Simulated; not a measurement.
# CaZn2As2 from LDA upwards

The starting cell is an entry of the Crystallography Open Database (1977):

```
CELL_PARAMETERS angstrom
4.16200 0.00000 0.00000
-2.08100 3.60440 0.00000
0.00000 0.00000 7.01000
ATOMIC_POSITIONS crystal
Ca 0.00000 0.00000 0.00000
Zn 0.33333 0.66667 0.63030
Zn 0.66667 0.33333 0.36970
As 0.33333 0.66667 0.25830
As 0.66667 0.33333 0.74170
```

Atoms and cell were relaxed at zero pressure with plane-wave PAW DFT (one set of PAW datasets, made under PBE, for all functionals; 420 eV; 6×6×4 Γ-centred mesh, fermi-dirac occupations of width 0.020 eV; no spin polarisation, no spin-orbit coupling, no dispersion correction), keeping the symmetry (P-3m1, No. 164).

**Question.** What cells and energies do LDA, PBEsol, PBE give?

**Answer.** The relaxed conventional cells:

```tsv
functional	a (Å)	c (Å)	volume (Å³/atom)	formation energy (eV/atom)
LDA	4.070	6.806	19.52	-0.677
PBEsol	4.121	6.900	20.29	-0.651
PBE	4.189	7.024	21.34	-0.658
the entry	4.162	7.010	21.03	–
```

LDA gives the smallest volume and PBE the largest, 9.3 % more, the usual order, since LDA overbinds and PBE's gradient terms loosen the lattice. Against the entry's volume: LDA -7.2 %, PBEsol -3.5 %, PBE +1.5 %; PBE comes nearest. The formation energies span 0.03 eV an atom, lowest under LDA.

Caveats: each relaxation keeps the start's symmetry, so a distorted cell may lie lower; computed cells are at 0 K with fixed nuclei, while the entry holds thermal expansion, often some tenths of a per cent in volume and more in soft crystals; formation energies are at zero smearing against the elements' usual phases under the same functional, gases as free molecules, uncorrected.

Cost: 4 timed runs behind this (inputs of 5 atoms) took 15 to 39 s of wall time each, on 2 threads of Arm Neoverse V1. Launch command: `dft run input.yaml --threads 2 --pin off --max-ram 5632MiB --backend cpu --events-out ev --progress --plain --runs-dir out`. The hosts were shared, so the times are rough. The program was a development build.
